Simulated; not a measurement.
YHg:

```
Hg Y
1.0
     3.68000    0.00000    0.00000
     0.00000    3.68000    0.00000
     0.00000    0.00000    3.68000
Hg Y
1 1
Direct
  0.00000 0.00000 0.00000
  0.50000 0.50000 0.50000
```

| Property | Result |
| --- | --- |
| Program | unnamed code |
| Task | relaxation of cell and atoms |
| Functional | PBE |
| Potentials or basis | all-electron LAPW, scalar-relativistic |
| Basis error allowed | 0.001 eV/atom |
| k mesh | 7 × 7 × 7 |
| Occupations | fermi-dirac, width 0.05 eV |
| Spin | no spin polarisation |

At the start: volume 24.92 Å³/atom.

Task: How do energy, volume and symmetry change on relaxing?

Result: Over 5 steps the energy falls by 7.7 meV/atom and the volume is 25.87 Å³/atom (+3.8 %); space group Pm-3m (No. 221, to 0.05 Å).

Step by step:
```tsv
step	energy change (eV)	largest force (eV/Å)	volume (Å³)
1	0.0000	0.0000	49.84
2	-0.0096	0.0000	52.98
3	-0.0154	0.0000	51.82
4	-0.0155	0.0000	51.74
5	-0.0155	0.0000	51.74
```

Final structure:
```cif
data_structure
_symmetry_space_group_name_H-M 'P 1'
_symmetry_Int_Tables_number 1
_cell_length_a 3.7263
_cell_length_b 3.7263
_cell_length_c 3.7263
_cell_angle_alpha 90.000
_cell_angle_beta 90.000
_cell_angle_gamma 90.000
_cell_volume 51.74
loop_
_atom_site_label
_atom_site_type_symbol
_atom_site_fract_x
_atom_site_fract_y
_atom_site_fract_z
_atom_site_occupancy
Hg1 Hg 0.00000 0.00000 0.00000 1
Y1 Y 0.50000 0.50000 0.50000 1
```

Cost: the PBE cell relaxation behind this (2 atoms in its input) needed 20 s of wall time on one thread of Arm Neoverse V2, with a peak memory of 0.29 GiB. The command was `dft run input.yaml --threads 1 --pin off --max-ram 3072MiB --backend cpu --events-out ev --progress --plain --runs-dir out`. The host was shared, and the program was a development build.
